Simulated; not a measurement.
Input for the program (plane-wave DFT, PAW):

```yaml
crystal:
  lattice:
    - [4.1834777983, 0.0, 0.0]
    - [-2.0917388992, 3.6229980495, 0.0]
    - [0.0, 0.0, 5.248340501]
  atoms:
    - { symbol: Ni, position: [0.0, 0.0, 0.5] }
    - { symbol: Ni, position: [0.0, 0.0, 0.0] }
    - { symbol: Bi, position: [0.3333333333, 0.6666666667, 0.25] }
    - { symbol: Bi, position: [0.6666666667, 0.3333333333, 0.75] }
basis:
  ecutwfc: 420
kpoints:
  mp_grid: { grid: [12, 12, 8] }
  band_path:
    path:
      - [[0.0, 0.0, 0.0], [0.5, 0.0, 0.0], [0.33333333, 0.33333333, 0.0], [0.0, 0.0, 0.0], [0.0, 0.0, 0.5], [0.5, 0.0, 0.5], [0.33333333, 0.33333333, 0.5], [0.0, 0.0, 0.5]]
      - [[0.5, 0.0, 0.5], [0.5, 0.0, 0.0]]
      - [[0.33333333, 0.33333333, 0.5], [0.33333333, 0.33333333, 0.0]]
    npoints: 14
hamiltonian:
  xc: pbe
scf:
  occupations: { method: gaussian, width: 0.1 }
output:
  forces: true
  stress: true
  eigenvalues: true
  populations: true
  dos: { projected: true, de: 0.02, nscf_kmesh: { grid: [18, 18, 12] } }
  bader: true
```

It can be run as
```bash
dft run input.yaml --threads 1 --pin off --backend cpu --events-out ev --progress --plain --runs-dir out  # memory cap (--max-ram) not shown
```

Theory: DFT PBE, scalar-relativistic, plane waves, PAW.

Part of what the program printed, abridged:

```
Pseudopotentials: kind: paw
Pseudopotential: Ni, paw, valence charge 18, recommended cutoff 420 eV (normal)
Pseudopotential: Bi, paw, valence charge 15, recommended cutoff 420 eV (normal)
Functional definition: PBE
Crystal: 4 atoms, lattice volume = 79.548 Å³
Basis set: ecut = 420 eV, 1547 PW (Γ), exchange–correlation on 60×60×72 points (8 copies of the dense FFT grid, shifted against one another)
Bands: 40, of which v1, the nominal top of the filled ones, is band 33 counted from 1 (32 counted from 0)
Symmetry: 24 space group operations
Space group: P63/mmc (ITA 194), of the structure as read, at distance tolerance 4.3e-5 Å
k-points: 95 of 1152
Initial density: superposition of atomic densities (neutral atoms: chi_scale 0, normalization atom), corrected by the library's trained network
Initial wavefunctions: pseudopotential atomic-orbital guess
Functional: x = pbe(κ = 0.804, μ = 0.21951497), c = pbe(β = 0.06672455)
SCF iter   1: F=—  HF=-36472.618772 eV  |F-HF|=—  |Δ(HF+E_count)|=         —  Δρ=2.81e-3  dr2=2.00e-3  ethr=1.77e-3  ⟨swp⟩=6.5  Hψ=14994  notcnv=0  defer=19
SCF iter   2: F=—  HF=-36472.619936 eV  |F-HF|=—  |Δ(HF+E_count)|=   1.16e-3  Δρ=2.43e-3  dr2=2.63e-3  ethr=3.04e-6  ⟨swp⟩=2.3  Hψ=7747  notcnv=0  defer=28
SCF iter   3: F=—  HF=-36472.619604 eV  |F-HF|=—  |Δ(HF+E_count)|=   3.32e-4  Δρ=1.21e-3  dr2=8.60e-4  ethr=3.04e-6  ⟨swp⟩=2.0  Hψ=4709  notcnv=0  defer=28
SCF iter   4: F=—  HF=-36472.619561 eV  |F-HF|=—  |Δ(HF+E_count)|=   4.31e-5  Δρ=4.58e-4  dr2=1.59e-4  ethr=1.30e-6  ⟨swp⟩=1.0  Hψ=3620  notcnv=0  defer=28
SCF iter   5: F=—  HF=-36472.619561 eV  |F-HF|=—  |Δ(HF+E_count)|=   1.34e-7  Δρ=1.71e-4  dr2=2.49e-5  ethr=2.41e-7  ⟨swp⟩=1.0  Hψ=3613  notcnv=0  defer=28
SCF iter   6: F=—  HF=-36472.619536 eV  |F-HF|=—  |Δ(HF+E_count)|=   2.47e-5  Δρ=4.24e-5  dr2=1.17e-6  ethr=3.77e-8  ⟨swp⟩=2.0  Hψ=4508  notcnv=0  defer=28
SCF iter   7: F=-36472.619536 eV  HF=-36472.619536 eV  |F-HF|=1.13e-8  |Δ(HF+E_count)|=   3.69e-8  Δρ=7.93e-6  dr2=8.51e-8  ethr=1.52e-10  ⟨swp⟩=8.3  Hψ=21826  notcnv=0
SCF 1 converged in 7 iterations: F = -36472.619536 eV  dr2 = 8.51e-8
SCF converged after 7 iterations
Free energy (F): -36472.619536 eV
Harris-Foulkes:  -36472.619536 eV  (|F-HF|=1.13e-8)
Internal energy: -36472.605782 eV  (E = F + TS)
E sigma→0 (E₀):  -36472.612659 eV
Entropy (-TS):   -0.013755 eV (-3.439 meV/atom)
Fermi energy:    14.172027 eV
--- Per-component energies (eV) ---
  E_band       = -788.771513
  E_kinetic    = 1175.774189
  E_local      = -11525.713062  (includes V_loc(G=0)·N_el)
  E_nonlocal   = 2405.834093
  E_hartree    = 4655.324028
  E_xc         = -470.266912
  E_vxc        = -505.115939  (∫ρ·V_xc dr)
  E_paw        = -24601.503991  (= ΣΔE_a)
  E_vpaw       = -1650.223560  (= ΣTr[D̂ρ^β])
  E_aug_tail   = 0.000200  (compensation charges beyond the density's cutoff)
  E_ewald      = -8112.054328
  E_smearing   = -0.013755  (= −TS)
--- Forces (eV/Å), atoms counted from 1 ---
  atom   1  Ni     0.00000000     0.00000000     0.00000000
  atom   2  Ni     0.00000000     0.00000000     0.00000000
  atom   3  Bi     0.00000000     0.00000000     0.00000000
  atom   4  Bi     0.00000000     0.00000000     0.00000000
--- Stress (GPa, compression-positive) ---
       -0.006915       0.000000       0.000000
        0.000000      -0.006915       0.000000
        0.000000       0.000000      -0.012165
  P = ⅓ Tr σ = -0.0087 GPa (-0.087 kbar)
--- Band table (eV; the first three rows and the last of 95) ---
  k-point 0: bands = ["-88.6373", "-88.6318", "-49.0953", "-49.0574", "-49.0574", "-49.0514", "-49.0514", "-49.0297", "-8.6249", "-8.6249", "-8.5912", "-8.5465", "-8.5465", "-8.5444", "-8.5429", "-8.5429", "-8.5068", "-8.5068", "0.9771", "4.4855", "8.8891", "10.9390", "10.9390", "11.5615", "12.1989", "12.1989", "12.6864", "12.6864", "13.2723", "13.2723", "14.3859", "14.9161", "14.9161", "16.4865", "16.4865", "16.8537", "17.3156", "18.2868", "20.7764", "20.7764"]
  k-point 1: bands = ["-88.6371", "-88.6320", "-49.0929", "-49.0572", "-49.0572", "-49.0516", "-49.0516", "-49.0323", "-8.6242", "-8.6242", "-8.5892", "-8.5506", "-8.5506", "-8.5459", "-8.5426", "-8.5426", "-8.5038", "-8.5038", "1.0575", "4.2065", "9.2631", "10.9907", "10.9907", "11.6215", "12.2297", "12.2297", "12.6039", "12.6039", "13.1777", "13.1777", "14.2536", "15.0730", "15.0730", "16.4799", "16.4799", "16.8151", "17.0505", "18.4121", "20.5859", "20.5859"]
  k-point 2: bands = ["-88.6365", "-88.6326", "-49.0858", "-49.0565", "-49.0565", "-49.0523", "-49.0523", "-49.0394", "-8.6211", "-8.6211", "-8.5834", "-8.5671", "-8.5671", "-8.5503", "-8.5326", "-8.5326", "-8.5006", "-8.5006", "1.2968", "3.5768", "10.1575", "11.1420", "11.1420", "11.7858", "12.3187", "12.3187", "12.3653", "12.3653", "12.9943", "12.9943", "13.9481", "15.4298", "15.4298", "15.7855", "16.4480", "16.4480", "17.5632", "18.5832", "20.2225", "20.2225"]
  k-point 94: bands = ["-88.6346", "-88.6346", "-49.0626", "-49.0626", "-49.0546", "-49.0546", "-49.0545", "-49.0545", "-8.6031", "-8.6031", "-8.5765", "-8.5765", "-8.5298", "-8.5298", "-8.5292", "-8.5292", "-8.5215", "-8.5215", "3.4552", "3.4552", "9.4137", "9.4137", "9.7627", "9.7627", "12.1008", "12.1008", "12.5745", "12.5745", "12.6700", "12.6700", "13.0772", "13.0772", "13.2515", "13.2515", "18.5188", "18.5188", "20.9453", "20.9453", "21.4881", "21.4881"]
--- Löwdin populations: 4 sites ---
  site symbol q [e]
     0     Ni     17.6415
     1     Ni     17.6415
     2     Bi     15.1439
     3     Bi     15.1439
  spilling = 0.006505 (of n_electrons = 66.000000)
--- Bader charges: 4 sites ---
  site symbol charge [e]  shift [e]
     0     Ni     -0.2290     0.0021
     1     Ni     -0.2290     0.0021
     2     Bi      0.2290     0.0021
     3     Bi      0.2290     0.0021
  estimated error of the sums over rays = 8.3e-4 e
```

The run converged.

Spin–orbit coupling is left out, which can shift energies with elements as heavy as these. Spin polarisation was left out, and a magnetic state may lie lower.

Timing: the PBE single point behind this (4 atoms in its input) took 63 s of wall time on one thread (processor not recorded). The program was a development build.
